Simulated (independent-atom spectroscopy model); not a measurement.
Calculated for a thin film: kinematic factor at the mean atomic weight, Rutherford cross section in the laboratory frame with L'Ecuyer screening, area = atoms × cross section. Energy loss, isotope splitting and nuclear resonances are left out, resolution is ideal, and atoms about as light as the ion give no peak. Conditions: 2.3 MeV ⁴He ions, scattering angle 165°.

Question: Every element of the compound shows at least one peak. Which elements are present, and in what ratio?

| energy (keV) | relative intensity |
| --- | --- |
| 1536 | 14.5 |
| 1807 | 18.3 |
| 1889 | 100.0 |

In this model the signal per atom, relative to the largest, is 0.291 for the peak at 1536, 0.734 for the peak at 1807, 1.00 for the peak at 1889.

Answer: K₂ZnBr₄. Assignments: 1536 K, 1807 Zn, 1889 Br. Intensity over signal per atom gives K 14.5/0.291 ≈ 50, Zn 18.3/0.734 ≈ 25, Br 100.0/1.00 ≈ 100, in the ratio 2 : 1 : 4.
